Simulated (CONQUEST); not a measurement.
**SrAl2Si2 under changes of volume**

One of the cells (22.625 Å³/atom); the others are scaled copies at fixed shape and fractional positions:

```
Sr Si Al
1.0
     4.19039    0.00000    0.00000
     0.00000    7.25796    0.00000
     0.00000    0.00000    7.43922
Sr Si Al
2 4 4
Direct
  0.00000 0.00000 0.00000
  0.50000 0.50000 0.00000
  0.00000 0.66667 0.72194
  0.50000 0.16667 0.72194
  0.00000 0.33333 0.27806
  0.50000 0.83333 0.27806
  0.00000 0.66667 0.37590
  0.50000 0.16667 0.37590
  0.00000 0.33333 0.62410
  0.50000 0.83333 0.62410
```

The cell is a database's computed one.

| Quantity | Value |
| --- | --- |
| Program | CONQUEST 1.3 |
| Functional | PBE |
| Potentials or basis | PseudoDojo NC PBE, DZP, grid of 40 × 72 × 72 points |
| k mesh | 6 × 4 × 4 |
| Occupations | fermi-dirac, width 0.05 eV |
| Spin | no spin polarisation |

```csv
volume (Å³/atom),energy over the lowest point (meV/atom),pressure (GPa),largest force (eV/Å)
21.268,32.99,6.1,0.506
21.720,18.32,4.3,0.406
22.173,8.23,2.8,0.322
22.625,?,?,?
23.078,0.00,0.2,0.159
23.530,1.19,-1.0,0.088
23.983,5.49,-2.0,0.069
```

**Question.** What does the run at 22.625 Å³/atom give?

**Answer.** Energy over the lowest point 2.28 meV/atom; pressure 1.4 GPa; largest force 0.237 eV/Å.

Worked out: A Birch-Murnaghan fit of order 3 (a polynomial in V^(-2/3)) to the other rows has its minimum at 23.14 Å³/atom with B0 = V·E''(V) = 61 GPa and B' = 3.8 at fixed shape and positions, which overstates the stiffness. It gives 2.24 meV/atom at 22.625 Å³/atom, against the run's 2.28, and -dE/dV = 1.4 GPa, against 1.4.

Energies are extrapolated to zero smearing.

Caveats: the basis of atomic orbitals isn't converged, which shifts pressures, moduli and gaps.

Timing: 7 timed runs behind this (PBE equation of state) took 3.3 to 4.2 min of wall time each (median 3.6 min), on one thread of Intel Xeon Platinum 8259CL (Skylake/Cascade Lake). Launch command: `OMP_NUM_THREADS=1 Conquest`. The hosts were shared with other jobs, which can slow a run.
